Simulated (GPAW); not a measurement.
Runs of GPAW 26.7.0 on HfC. The structure is cubic, space group Fm-3m (No. 225). Conventional cell: a = 4.650 Å, b = 4.650 Å, c = 4.650 Å, α = 90.00°, β = 90.00°, γ = 90.00°. Hf (site symmetry m-3m) is surrounded by 6 C at 2.33 Å. C (site symmetry m-3m) is surrounded by 6 Hf at 2.33 Å. 

| task | level | potentials or basis | cell | k mesh | smearing | optimizer | fmax | max steps | convergence | target pressure | gap on the mesh (eV) | pressure (GPa) | relaxed volume (Å³/atom) |
| --- | --- | --- | --- | --- | --- | --- | --- | --- | --- | --- | --- | --- | --- |
| relaxation of cell and atoms | revPBE+D4 | the program's PAW data sets (release 1.2.1) made for this functional, pw | relaxed | 10 × 10 × 10 | fermi-dirac 0.05 eV | FIRE | 0.02 eV/Å | 40 | density=1e-05 forces=0.0001 | - | none | 0.3 | 12.44 |
| relaxation of cell and atoms | PBE+D3(BJ) | GPAW PAW data sets (gpaw-data 1.2.1), pw | relaxed | 10 × 10 × 10 | fermi-dirac 0.05 eV | LBFGS | 0.02 eV/Å | 100 | density=1e-05 forces=0.0001 | - | none | 0.0 | (a) |
| relaxation of cell and atoms | RPBE+D3(BJ) | the program's PAW data sets (release 1.2.1) made for this functional, pw | relaxed to -1 GPa | 10 × 10 × 10 | fermi-dirac 0.05 eV | BFGS | 0.05 eV/Å | 40 | density=1e-05 forces=0.0001 | -1 GPa | none | -1.1 | - |
| single point | BLYP | PAW data sets generated in the run's folder for this functional, pw | as given | 10 × 10 × 10 | improved-tetrahedron-method | - | - | - | - | - | none | 7.4 | - |

Alike in all rows: no spin polarisation; cutoff (eV) 800.

**Question.** Estimate the missing entries.

**Answer.** (a) 12.39.

Caveats: the real-space grid changes only in steps as the cell moves (some runs); pairwise dispersion overbinds metals, which lowers pressure and volume (some runs).

A k mesh can miss the band edges, and the runs leave out spin-orbit coupling on Hf.

A gap of «none» marks a metal or a gap under the smearing width.

Wall times with 2 atoms in the input: BLYP single point, 28 s; PBE+D3(BJ) cell relaxation, 67 s; RPBE+D3(BJ) cell relaxation, 84 s; revPBE+D4 cell relaxation, 5.2 min. They ran on one thread of Arm Neoverse V1. The times give a sense of scale, and aren't a controlled comparison. The hosts were shared with other jobs.
